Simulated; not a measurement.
# AlBW, settings compared

Input:

```yaml
crystal:
  lattice:
    - [3.212451, 0.0, 0.0]
    - [1.606225, -6.976514, 0.0]
    - [0.0, 0.0, -3.112513]
  atoms:
    - { symbol: W, position: [0.91002, 0.17996, 0.75] }
    - { symbol: W, position: [0.08998, 0.82004, 0.25] }
    - { symbol: Al, position: [0.30058, 0.39884, 0.25] }
    - { symbol: Al, position: [0.69942, 0.60116, 0.75] }
    - { symbol: B, position: [0.4645, 0.071, 0.25] }
    - { symbol: B, position: [0.5355, 0.929, 0.75] }
  symmetry: { tolerance: 0.0003 }
kpoints:
  mp_grid: { grid: [6, 6, 6], shift: [0, 0, 0] }
magnetization:
  spin_polarized: false
scf:
  occupations: { method: fermi_dirac }
hamiltonian:
  pseudopotentials: { kind: paw }
  xc: pbe
basis:
  ecutwfc: 420
output:
  forces: true
  stress: true
  eigenvalues: true
```

The command:

```bash
dft run input.yaml --threads 1 --pin off --max-ram 2560MiB --backend cpu --events-out ev --progress --plain --runs-dir out
```

Origin of the cell: a database entry, scaled a little.

The smearing width isn't typed, so it takes its default of 0.1 eV.

Output of this run (shortened):

```
SCF iter   1: F=—  HF=-22158.291426 eV  Δρ=2.43e-3  dr2=6.33e-3
SCF iter   2: F=—  HF=-22158.291198 eV  Δρ=1.46e-3  dr2=3.10e-3
SCF iter   3: F=—  HF=-22158.290981 eV  Δρ=2.63e-4  dr2=2.81e-5
SCF iter   4: F=—  HF=-22158.290928 eV  Δρ=5.12e-5  dr2=5.18e-6
SCF iter   5: F=—  HF=-22158.290927 eV  Δρ=1.33e-5  dr2=5.12e-7
SCF iter   6: F=-22158.290927 eV  HF=-22158.290927 eV  Δρ=3.66e-6  dr2=2.87e-8
SCF 1 converged in 6 iterations: F = -22158.290927 eV  dr2 = 2.87e-8
SCF converged after 6 iterations
Free energy (F): -22158.290927 eV
Harris-Foulkes:  -22158.290927 eV  (|F-HF|=2.52e-8)
Internal energy: -22158.252859 eV  (E = F + TS)
E sigma→0 (E₀):  -22158.271893 eV
Entropy (-TS):   -0.038067 eV (-6.345 meV/atom)
Fermi energy:    16.770449 eV
--- Per-component energies (eV) ---
  E_band       = -216.538170
  E_kinetic    = 1055.729308
  E_local      = -2430.978847  (includes V_loc(G=0)·N_el)
  E_nonlocal   = 43.604829
  E_hartree    = 999.080888
  E_xc         = -682.715278
  E_vxc        = -618.598874  (∫ρ·V_xc dr)
  E_paw        = -18218.189361  (= ΣΔE_a)
  E_vpaw       = -264.464517  (= ΣTr[D̂ρ^β])
  E_aug_tail   = -0.000119  (compensation charges beyond the density's cutoff)
  E_ewald      = -2924.784279
  E_smearing   = -0.038067  (= −TS)
  Σ components = -22158.290927   (vs F -22158.290927, Δ=0.00e0)
--- Forces (eV/Å), atoms counted from 1 ---
  atom   1  W     -0.000000    -0.068954     0.000000
  atom   2  W      0.000000     0.068954     0.000000
  atom   3  Al    -0.000000    -0.166649     0.000000
  atom   4  Al     0.000000     0.166649     0.000000
  atom   5  B      0.000000     0.290705     0.000000
  atom   6  B     -0.000000    -0.290705     0.000000
  max |Σ_I F_I| component: 0.00e0 eV/Å
--- Stress (GPa, compression-positive) ---
        2.221399      -0.000000       0.000000
       -0.000000       2.060424       0.000000
        0.000000       0.000000       2.021279
  P = ⅓ Tr σ = 2.1010 GPa (21.010 kbar)
```

The same input was run again with these changes:

1. `kpoints.mp_grid.shift` [0, 0, 0] → [0.5, 0.5, 0.5]; `hamiltonian.dispersion` default → d3bj
2. `hamiltonian.hubbard` default → { sites: [{ species: W, l: d, u_eff: 2.0 }], double_counting: fll }; `hamiltonian.dispersion` default → d4
3. `hamiltonian.dispersion` default → d3bj; `scf.occupations.width` default → 0.01
4. `scf.max_iter` default → 2.5

```tsv
run	end	SCF iterations	P (GPa)	max force component (eV/Å)	gap on mesh (eV)	moment (μB)	ΔE(σ→0) (meV/atom)
base	converged	6	2.10	0.291	none	–	0
1	converged	6	-4.39	0.325	none	–	–
2	converged	8	-4.21	0.241	none	–	–
3	converged	6	-4.44	0.276	none	–	–
4	input refused	0	–	–	–	–	–
```

Energies are compared only where functional, datasets, charge and starting cell are the same.

Caveats of the base run: no moments, though an odd count or open d shells may carry them; no spin-orbit coupling, though heavy elements are present; the k mesh is coarse if the cell is a metal.

Run 1: the k mesh keeps only part of the crystal's symmetry.

Time of the base run: 4.7 s on 1 thread of Arm Neoverse V1, with other jobs on the host, peak memory 0.35 GiB, from the program's own first density.
